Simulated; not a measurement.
The system is InBi.

```xyz
4
Lattice="4.9589 0.0000 0.0000 0.0000 4.9589 0.0000 0.0000 0.0000 4.8396" Properties=species:S:1:pos:R:3 pbc="T T T"
Bi    2.4794    0.0000    2.9434
Bi    0.0000    2.4794    1.8962
In    2.4794    2.4794    0.0000
In    0.0000    0.0000    0.0000
```

| Item | Value |
| --- | --- |
| Program | unnamed code |
| Task | relaxation of cell and atoms |
| Functional | RPBE |
| Dispersion | D4 |
| Potentials or basis | built-in PAW |
| Cutoff | 420 eV (not typed: the program's choice for these potentials) |
| k mesh | 6 × 6 × 6 |
| Occupations | fermi-dirac, width 0.05 eV |
| Spin | no spin polarisation |

At the start: volume 29.75 Å³/atom.

**Question.** Where does the relaxation end?

**Answer.** It ends after 7 steps and the volume is 29.07 Å³/atom (-2.3 %); space group P4/nmm (No. 129, to 0.05 Å).

Step by step:
```
step  energy change (eV)  largest force (eV/Å)  volume (Å³)
   1              0.0000                0.1849       119.01
   2             -0.0161                0.0218       116.86
   3             -0.0182                0.0111       116.52
   4             -0.0194                0.0200       116.37
   5             -0.0196                0.0062       116.10
   6             -0.0196                0.0002       116.27
   7             -0.0189                0.0003       116.27
```

Final structure:
```
CELL_PARAMETERS angstrom
4.95555 0.00000 0.00000
0.00000 4.95555 0.00000
0.00000 0.00000 4.73448
ATOMIC_POSITIONS crystal
Bi 0.50000 0.00000 0.58897
Bi 0.00000 0.50000 0.41103
In 0.50000 0.50000 0.00000
In 0.00000 0.00000 0.00000
```

Caveat: the plane-wave basis is chosen anew once the cell has moved, so the energies of steps on either side of that aren't comparable; pairwise dispersion overbinds metals, which lowers pressure and volume; the PAW data sets come from PBE, with cores solved anew for the run's functional, which leaves a small shift of forces and pressure.

The RPBE+D4 cell relaxation behind this (4 atoms in its input) took 36 s (wall time) on 2 threads of Arm Neoverse V1, with a peak memory of 0.49 GiB. Launch command: `dft run input.yaml --threads 2 --pin off --max-ram 5632MiB --backend cpu --events-out ev --progress --plain --runs-dir out`. The host was shared, so the time is rough. The program was a development build.
